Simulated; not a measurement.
YCrO4:

```
Y Cr O
1.0
    -3.55600    3.55600    3.12550
     3.55600   -3.55600    3.12550
     3.55600    3.55600   -3.12550
Y Cr O
2 2 8
Direct
  0.75000 0.25000 0.50000
  0.00000 0.00000 0.00000
  0.25000 0.75000 0.50000
  0.50000 0.50000 0.00000
  0.66800 0.85000 0.18200
  0.60000 0.91800 0.68200
  0.66800 0.48600 0.81800
  0.23600 0.91800 0.31800
  0.08200 0.76400 0.68200
  0.15000 0.33200 0.81800
  0.08200 0.40000 0.31800
  0.51400 0.33200 0.18200
```

Base run:

| Quantity | Value |
| --- | --- |
| Program | unnamed code |
| Functional | PBEsol |
| Potentials or basis | built-in PAW |
| Cutoff | 420 eV (not typed: the program's choice for these potentials) |
| k mesh | 6 × 6 × 6 |
| Occupations | fermi-dirac, width 0.05 eV |
| Spin | collinear spin, ferromagnetic start |
| Starting moments | [0.0, 0.0, 3.0, 3.0, 0.0, 0.0, 0.0, 0.0, 0.0, 0.0, 0.0, 0.0] μB |

Its results: band gap on the k mesh none (metal or under the smearing width); pressure 1.1 GPa; net moment 1.99 μB per cell; site moments Y +0.01; Cr +0.69; O +0.01 μB; largest force 1.298 eV/Å.

Question: The run is repeated on the same cell with these changes: functional from PBEsol to LDA. What comes out?

Answer: Band gap on the k mesh none (metal or under the smearing width); pressure -3.8 GPa; net moment 1.89 μB per cell; site moments Y +0.01; Cr +0.64; O +0.01 μB; largest force 1.019 eV/Å.

LDA binds more tightly than PBEsol, so the same cell stands under less pressure.

Caveats: semilocal functionals often make such compounds metallic where correlation or magnetic order opens a gap, which also shifts bond lengths; only a ferromagnetic start was run, and an antiferromagnetic order may lie lower in energy; the PAW data sets come from PBE, with cores solved anew for the run's functional, which leaves a small shift of forces and pressure; forces of over 1 eV/Å show positions far from the minimum, so gaps and moduli don't describe the material at rest.

Wall times with 12 atoms in the input: LDA band structure, 44 s; PBEsol band structure, 47 s. They ran on 4 threads of Arm Neoverse V2. Launch command: `dft run input.yaml --threads 4 --pin off --max-ram 11264MiB --backend cpu --events-out ev --progress --plain --runs-dir out`. This isn't a like-for-like benchmark. The hosts were shared, and the program was a development build.
